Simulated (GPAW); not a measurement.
# MgB2 (P6/mmm) in GPAW: a series of runs

Aim: see how the results for MgB2 move with the level of theory and the settings. Levels: PBE, PBEsol. Tasks: single point, relaxation of cell and atoms.

All numbers are computed with GPAW 26.7.0; they aren't measurements. Logs are shortened: lines on timing, memory, paths and dates and some standing lists are left out, and cuts for length are marked. The log counts tension as positive stress, the text compression.

## (1) The structure

Symmetry: P6/mmm, No. 191, hexagonal system. The conventional cell has a = 3.085 Å, b = 3.085 Å, c = 3.523 Å, α = 90.00°, β = 90.00°, γ = 120.00°. Around Mg (site symmetry 6/mmm) lie 12 B at 2.51 Å. B (site symmetry -6m2) is surrounded by 3 B at 1.78 Å.

## (2) Single point, PBE

Input file run.py:

```python
from ase.dft.bandgap import bandgap
from ase.io import read, write
from ase.units import GPa
from gpaw import GPAW, PW

atoms = read('MgB2.xyz')

calc = GPAW(mode=PW(550),
            xc='PBE',
            kpts={'size': (8, 8, 6), 'gamma': True},
            occupations={'name': 'fermi-dirac', 'width': 0.05},
            nbands=17,
            maxiter=120,
            txt='gpaw.txt')
atoms.calc = calc
energy = atoms.get_potential_energy()
forces = atoms.get_forces()
stress = atoms.get_stress()
calc.write('gs.gpw')
write('result.traj', atoms)
print(f'Energy: {energy:.6f} eV')
print('Forces (eV/A):')
print(forces.round(4))
print('Stress (GPa):', (stress / GPa).round(3))
print('Fermi level:', round(calc.get_fermi_level(), 4), 'eV')
print(f'Gap: {bandgap(calc)[0]:.4f} eV, direct: {bandgap(calc, direct=True)[0]:.4f} eV')
```

Input file MgB2.xyz:

```xyz
3
Lattice="3.0850000000 0.0000000000 0.0000000000 -1.5425000000 2.6716883707 0.0000000000 0.0000000000 0.0000000000 3.5230000000" Properties=species:S:1:pos:R:3 pbc="T T T"
Mg     0.0000000000      0.0000000000      0.0000000000
B      1.5425000002      0.8905627901      1.7615000000
B     -0.0000000002      1.7811255806      1.7615000000
```

Potentials or basis: GPAW PAW data sets (gpaw-data 1.2.1), pw.

On the command line:

```console
> OMP_NUM_THREADS=1 python run.py
```

gpaw.txt:

```text
__  _  _
 | _ |_)|_||  |
 |__||  | ||/\| - 26.7.0

Input parameters:
  mode=PW(ecut=550.0),
  kpts=MonkhorstPack(size=(8, 8, 6), gamma=True),
  maxiter=120,
  nbands=17,
  occupations=Occupations(name='fermi-dirac', width=0.05),
  xc=XC(name='PBE')

Diagonalizing LCAO Hamiltonian
Converting LCAO to pw mode

         B  B

       Mg

Atoms  # Å, Bohr magnetons
|   | symbol |         x |        y |        z |    initial magnetic moments |
|---|--------|-----------|----------|----------|-----------------------------|
| 0 |     Mg |  0.000000 | 0.000000 | 0.000000 | ( 0.0000,  0.0000,  0.0000) |
| 1 |      B |  1.542500 | 0.890563 | 1.761500 | ( 0.0000,  0.0000,  0.0000) |
| 2 |      B | -0.000000 | 1.781126 | 1.761500 | ( 0.0000,  0.0000,  0.0000) |

Unit cell  # Å
| periodic |         x |        y |        z |  lengths |     angles |
|----------|-----------|----------|----------|----------|------------|
|      yes |  3.085000 | 0.000000 | 0.000000 | 3.085000 |  90.000000 |
|      yes | -1.542500 | 2.671688 | 0.000000 | 3.085000 |  90.000000 |
|      yes |  0.000000 | 0.000000 | 3.523000 | 3.523000 | 120.000000 |

Number of symmetries: 24
Symmetry operations  # r_c * U_cc + t_c -> r_c
|    | kind |            matrix            |
|----|------|------------------------------|
|  0 |  σ   |  1, 1, 0,  0,-1, 0,  0, 0, 1 |
|  1 |  C2  |  1, 1, 0,  0,-1, 0,  0, 0,-1 |
|  2 |  C6  |  1, 1, 0, -1, 0, 0,  0, 0, 1 |
|  3 |  S6  |  1, 1, 0, -1, 0, 0,  0, 0,-1 |
|  4 |  E   |  1, 0, 0,  0, 1, 0,  0, 0, 1 |
|  5 |  σ   |  1, 0, 0,  0, 1, 0,  0, 0,-1 |
|  6 |  σ   |  1, 0, 0, -1,-1, 0,  0, 0, 1 |
|  7 |  C2  |  1, 0, 0, -1,-1, 0,  0, 0,-1 |
|  8 |  σ   |  0, 1, 0,  1, 0, 0,  0, 0, 1 |
|  9 |  C2  |  0, 1, 0,  1, 0, 0,  0, 0,-1 |
| 10 |  C3  |  0, 1, 0, -1,-1, 0,  0, 0, 1 |
| 11 |  S3  |  0, 1, 0, -1,-1, 0,  0, 0,-1 |
| 12 |  C6  |  0,-1, 0,  1, 1, 0,  0, 0, 1 |
| 13 |  S6  |  0,-1, 0,  1, 1, 0,  0, 0,-1 |
| 14 |  σ   |  0,-1, 0, -1, 0, 0,  0, 0, 1 |
| 15 |  C2  |  0,-1, 0, -1, 0, 0,  0, 0,-1 |
| 16 |  σ   | -1, 0, 0,  1, 1, 0,  0, 0, 1 |
| 17 |  C2  | -1, 0, 0,  1, 1, 0,  0, 0,-1 |
| 18 |  C2  | -1, 0, 0,  0,-1, 0,  0, 0, 1 |
| 19 |  i   | -1, 0, 0,  0,-1, 0,  0, 0,-1 |
| 20 |  C3  | -1,-1, 0,  1, 0, 0,  0, 0, 1 |
| 21 |  S3  | -1,-1, 0,  1, 0, 0,  0, 0,-1 |
| 22 |  σ   | -1,-1, 0,  0, 1, 0,  0, 0, 1 |
| 23 |  C2  | -1,-1, 0,  0, 1, 0,  0, 0,-1 |

BZ-sampling:
  Number of BZ points: 384
  Number of IBZ points: 40

  Monkhorst-Pack size: [8, 8, 6]
  Monkhorst-Pack shift: [0.0625, 0.0625, 0.08333333333333333]

K-points  # in reciprocal-cell coordinates
|     |                                coordinates |     weight |
|-----|--------------------------------------------|------------|
|   0 | (  0.00000000,   0.00000000,   0.00000000) | 0.00260417 |
|   1 | (  0.00000000,   0.00000000,   0.16666667) | 0.00520833 |
|   2 | (  0.00000000,   0.00000000,   0.33333333) | 0.00520833 |
|   3 | (  0.00000000,   0.00000000,   0.50000000) | 0.00260417 |
|   4 | (  0.12500000,   0.00000000,   0.00000000) | 0.01562500 |
|   5 | (  0.12500000,   0.00000000,   0.16666667) | 0.03125000 |
|   6 | (  0.12500000,   0.00000000,   0.33333333) | 0.03125000 |
|   7 | (  0.12500000,   0.00000000,   0.50000000) | 0.01562500 |
|   8 | (  0.25000000,  -0.12500000,   0.00000000) | 0.01562500 |
|   9 | (  0.25000000,  -0.12500000,   0.16666667) | 0.03125000 |
| ... |                                            |            |
|  39 | (  0.50000000,   0.50000000,   0.50000000) | 0.00781250 |

Plane wave coefficients: 864
Cutoff: 550.0 eV

Spin-components: 1 (collinear spins)
Bands:           17
Projectors:      15
Spin-degeneracy: 2
Datatype:        complex128

Parallelization:
  kpt:    1
  domain: 1
  band:   1

Density:
  Valence electrons: 16.0
  Components: 1
  Grid points: [18 18 20]
  Charge: 0.0  # |e|

Potential:
  Grid points: [18 18 20]

species:
  Mg:
    name:    Magnesium
    Z:       12.0
    valence: 10
    core:    2
    charge:  0.0  # [|e|]
    compensation charges:
      type: gauss
      rc: 0.33  # [Å]
      lmax: 2
    cutoffs:
      filter: 1.86  # [Å]
      core: 0.54  # [Å]
    projectors
    | kind |    occ | energy [eV] | rcut [Å] |
    |------|--------|-------------|----------|
    |   2s |  2.000 |     -79.840 |    1.090 |
    |   3s |  2.000 |      -4.705 |    1.090 |
    |   2p |  6.000 |     -46.613 |    1.085 |
    |   3p |  0.000 |      -1.330 |    1.085 |
    |    d |        |       0.000 |    1.037 |

    Using partial waves for Mg as LCAO basis

  B:
    name:    Boron
    Z:       5.0
    valence: 3
    core:    2
    charge:  0.0  # [|e|]
    compensation charges:
      type: gauss
      rc: 0.20  # [Å]
      lmax: 2
    cutoffs:
      filter: 1.14  # [Å]
      core: 1.38  # [Å]
    projectors
    | kind |    occ | energy [eV] | rcut [Å] |
    |------|--------|-------------|----------|
    |   2s |  2.000 |      -9.443 |    0.635 |
    |   2p |  1.000 |      -3.606 |    0.635 |
    |    s |        |      17.768 |    0.635 |
    |    p |        |      23.605 |    0.635 |
    |    d |        |       0.000 |    0.635 |

    Using partial waves for B as LCAO basis

Reference energy: -6788.624023  # eV

eigensolver:
  PPCG
  Converge bands: occupied
  niter=2

density mixing:
  MSR1-Mixer
  Pratt-step length: 0.05
  Maximum mixing coefficient: 0.75
  Old densities: 10
  SVD Regularization: 0.005
  Good broyden scale: 1.0
  Trust region scale: 1.0
  Backstep threshold: 4.0
  History deletion threshold: 6.0
  Fourier metric: weight=20.0, sigma=0.015

occupation numbers:
  Fermi-Dirac:
    width: 0.0500  # eV

poisson solver:
  ecut: 4400.0  # eV

xc functional:
  name: PBE with 2 nearest neighbor stencil

convergence criteria:
- Maximum [total energy] change in last 3 cyles: 0.0005 eV / valence electron
- Maximum integral of absolute [dens]ity change: 0.0001 electrons / valence electron
- Maximum integral of absolute [eigenst]ate change: 4e-08 eV^2 / valence electron
maximum number of iterations: 120

SCF iterations
|iter     | |      energy | eigst |  dens |
|---------|-|-------------|-------|-------|
|iter:   1| |  -16.843095 | +0.04 |       |
|iter:   2| |  -16.572572 | -2.42 | -0.95 |
|iter:   3| |  -15.394052 | -1.33 | -0.99 |
|iter:   4| |  -15.393068 | -3.34 | -1.79 |
|iter:   5| |  -15.394580c| -3.82 | -2.10 |
|iter:   6| |  -15.394519c| -5.17 | -2.87 |
|iter:   7| |  -15.394504c| -5.98 | -3.39 |
|iter:   8| |  -15.394504c| -7.89c| -4.15c|

Converged in 8 steps
Energy contributions relative to reference atoms: (reference = -6788.624023)

Energy contributions:
  Kinetic:          10.308009
  Coulomb:          -6.367933
  Zero:             -0.031172
  External:          0.000000
  Xc:              -19.298348
  Entropy:          -0.010121
  Spinorbit:         0.000000
  ----------------------------
  Free energy:     -15.399565
  Extrapolated:    -15.394504

dipole moment: (-2.214990, -3.836475, -5.058937)  # |e|*Ang

Fermi level: 7.208
Eigenvalues  # (at kpt = [0.000, 0.000, 0.000])
| band index |      eig [eV] | occ [0-2] |
|------------|---------------|-----------|
|          0 |       -68.080 |     2.000 |
|          1 |       -34.852 |     2.000 |
|          2 |       -34.852 |     2.000 |
|          3 |       -34.839 |     2.000 |
|          4 |        -5.198 |     2.000 |
|          5 |         4.276 |     2.000 |
|          6 |         7.564 |     0.002 |
|          7 |         7.564 |     0.002 |
|          8 |         8.871 |     0.000 |
|          9 |        13.505 |     0.000 |
|         10 |        13.505 |     0.000 |
|         11 |        15.285 |     0.000 |
|         12 |        17.135 |     0.000 |
|         13 |        19.899 |     0.000 |
|        ... |               |           |
|         16 |        26.285 |     0.000 |

No gap
No difference between direct/indirect transitions

Forces  # eV/Ang
|        x |       y |       z |
|----------|---------|---------|
| -0.00000 | 0.00000 | 0.00000 |  # Mg   0
|  0.00000 | 0.00000 | 0.00000 |  # B    1
| -0.00000 | 0.00000 | 0.00000 |  # B    2

Stress tensor  # eV/Ang^3
|         x |        y |        z |
|-----------|----------|----------|
|  0.005784 | 0.000000 | 0.000000 |
| -0.000000 | 0.005784 | 0.000000 |
|  0.000000 | 0.000000 | 0.009924 |

# Writing to gs.gpw (mode='')
```

Wall time 13 s (1 thread of Arm Neoverse V1, shared host); peak memory 0.14 GiB.

These settings aren't checked as converged: the numbers below hold their error.

Results:

```
Free energy            : -15.3996 eV
Pressure               : -1.1 GPa
Band gap on the k mesh : none (metal or under the smearing width)
```

Caveat: the cutoff is short for stress and forces, so pressures can be off by a GPa or more.

## (3) Relaxation of cell and atoms, PBEsol

Input file run.py:

```python
from ase import Atoms
from ase.filters import FrechetCellFilter
from ase.io import write
from ase.optimize import BFGS
from gpaw import GPAW, PW, setup_paths

setup_paths.insert(0, '.')

atoms = Atoms(['Mg', 'B', 'B'],
              cell=[[3.085, 0.0, 0.0],
                    [-1.5425, 2.6716883707, 0.0],
                    [0.0, 0.0, 3.523]],
              scaled_positions=[[0.0, 0.0, 0.0],
                                [0.6666666667, 0.3333333333, 0.5],
                                [0.3333333333, 0.6666666667, 0.5]],
              pbc=True)

calc = GPAW(mode=PW(800),
            xc='PBEsol',
            kpts={'size': (7, 7, 6), 'gamma': True},
            occupations={'name': 'fermi-dirac', 'width': 0.05},
            nbands=17,
            convergence={'density': 1e-05, 'forces': 0.0001},
            maxiter=150,
            txt='gpaw.txt')
atoms.calc = calc
opt = BFGS(FrechetCellFilter(atoms), trajectory='relax.traj', logfile='-')
done = opt.run(fmax=0.02, steps=60)
calc.write('gs.gpw')
write('result.traj', atoms)
print('Converged:', done)
print('Cell:', atoms.cell.cellpar().round(4))
print('Volume:', round(atoms.get_volume(), 4))
print(atoms.get_scaled_positions().round(5))
```

Potentials or basis: PAW data sets generated in the run's folder for this functional, pw.

On the command line:

```console
> gpaw-setup -f PBEsol B Mg
> OMP_NUM_THREADS=1 python run.py
```

Wall time 30 s (1 thread of Arm Neoverse V2, shared host); peak memory 0.19 GiB.

It converged, with:

```yaml
Free_energy: -16.4378 eV
Relaxed_volume: 9.48 Å³/atom
Relaxed_cell: a = 3.059 Å, b = 3.059 Å, c = 3.510 Å, α = 90.00°, β = 90.00°, γ = 120.00°
Space_group_after_relaxing_to_0.05_Å: P6/mmm (No. 191)
Energy_gained_by_relaxing: 2.1 meV/atom
Ionic_steps: 3
Pressure_after_relaxing: 0.0 GPa
Band_gap_on_the_k_mesh: none (metal or under the smearing width)
```

Stress tensor (GPa, compression positive):
```
 0.10  0.00  0.00
 0.00  0.10  0.00
 0.00  0.00 -0.08
```

Step by step:
```tsv
step	energy change (eV)	largest force (eV/Å)	pressure (GPa)	volume (Å³)
1	0.0000	0.0000	-3.27	29.04
2	-0.0016	0.0000	-2.83	28.96
3	-0.0062	0.0000	0.04	28.44
```

Final structure:
```yaml
crystal:
  lattice:
    - [3.05892, 0.00000, 0.00000]
    - [-1.52946, 2.64910, 0.00000]
    - [0.00000, 0.00000, 3.51015]
  atoms:
    - { symbol: Mg, position: [0.00000, 0.00000, 0.00000] }
    - { symbol: B, position: [0.66667, 0.33333, 0.50000] }
    - { symbol: B, position: [0.33333, 0.66667, 0.50000] }
```

Levels at points of the mesh, in eV from the Fermi level:
| k point | band 4 | band 5 | band 6 | band 7 | band 8 | band 9 | band 10 | band 11 | band 12 | band 13 |
| --- | --- | --- | --- | --- | --- | --- | --- | --- | --- | --- |
| (0.00, 0.00, 0.00) | -41.67 | -12.39 | -2.88 | 0.53 | 0.53 | 1.75 | 6.54 | 6.54 | 8.55 | 10.29 |
| (0.00, 0.00, 0.50) | -41.68 | -11.09 | -7.39 | 0.91 | 0.91 | 6.86 | 6.86 | 8.27 | 10.14 | 10.40 |

Caveat: the real-space grid changes only in steps as the cell moves.
